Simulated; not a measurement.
# AgAu: the effect of functional

Crystal: AgAu.

```
Au Ag
1.0
     2.93517    0.00000    0.00000
    -1.46758    2.54193    0.00000
     0.00000    0.00000    4.69691
Au Ag
1 1
Direct
  0.66667 0.33333 0.00000
  0.00000 0.00000 0.50000
```

The cell comes from a database or a generator and needn't be the stable form of this composition.

Alike in all runs:

* Program: an electronic-structure code
* Task: band structure
* Potentials or basis: all-electron LAPW, scalar-relativistic
* Cutoff: 242 eV (chosen from the basis error)
* Basis error allowed: 0.001 eV/atom
* k mesh: 10 × 10 × 6
* Occupations: fermi-dirac, width 0.05 eV
* Spin: no spin polarisation

| functional | pressure (GPa) |
| --- | --- |
| PBEsol | -4.9 |
| LDA | ? |
| r2SCAN | -0.3 |

Problem. What does the run with functional LDA give?

Solution. Pressure -9.3 GPa.

Wall-clock times with 2 atoms in the input: PBEsol band structure, 38 s; LDA band structure, 45 s; r2SCAN band structure, 51 s. They ran on one thread of Arm Neoverse V2. This isn't a like-for-like benchmark. The hosts were shared, and the program was a development build.
